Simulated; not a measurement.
Suppose Nb3AlC2 takes space group I4/mmm (No. 139), with Al on 2a; Nb on 4d and 2b; C on 4e.

Theory: DFT PBE, scalar-relativistic, plane waves, PAW. Cutoff 420 eV, Γ-centred mesh, Gaussian smearing, no spin polarisation.

The zero of energy is the elements' standard structures at the same level; no fitted shifts are applied.

Q: Give the relaxed lattice parameters and positions.

A:

Space group I4/mmm (No. 139). a = 4.219 Å, b = 4.219 Å, c = 9.858 Å, α = 90.00°, β = 90.00°, γ = 90.00°
```tsv
atom	site	symmetry	x	y	z
Al	2a	4/mmm	0.0000	0.0000	0.0000
Nb	4d	-4m2	0.0000	0.5000	0.2500
Nb	2b	4/mmm	0.5000	0.5000	0.0000
C	4e	4mm	0.0000	0.0000	0.2814
```

Around Al lie 2 C at 2.77 Å, 4 Nb at 2.98 Å and 8 Nb at 3.24 Å; around Nb on a site of symmetry -4m2 lie 4 C at 2.13 Å, 4 Nb at 2.98 Å, 4 Al at 3.24 Å and 4 Nb at 3.24 Å; Nb on a site of symmetry 4/mmm is surrounded by 2 C at 2.16 Å, 4 Al at 2.98 Å and 8 Nb at 3.24 Å; C has 5 Nb at 2.13–2.16 Å and 1 Al at 2.77 Å. Another local minimum with the same sites may exist.

Q: And its energy and gap?

A: The formation energy is −0.20 eV/atom and the gap on the 12×12×12 mesh of the 6-atom cell is 0 eV (a metal).

The last run used Gaussian smearing of 0.10 eV. The reference form of C is held partly by dispersion forces, which this level lacks. A structure relaxed within its symmetry needn't be a true minimum. Another cell of Nb3AlC2 relaxed alike, in P6_3/mmc (a Materials Project cell), lies 0.37 eV/atom lower, so this cell isn't the stable form at this level.

Wall times, where recorded: PBE single point (2 runs, 6 atoms), 8.5 to 28 s each; PBE cell relaxation (3 runs, 6 to 12 atoms), 98 s to 3.6 min each. They ran on one thread of Intel Xeon at 2.7 GHz. Launch command: `dft run input.yaml --threads 1 --pin off --max-ram 2560MiB --backend cpu --events-out ev --progress --plain --runs-dir out`. This isn't a like-for-like benchmark. The hosts were shared, and the program was a development build.
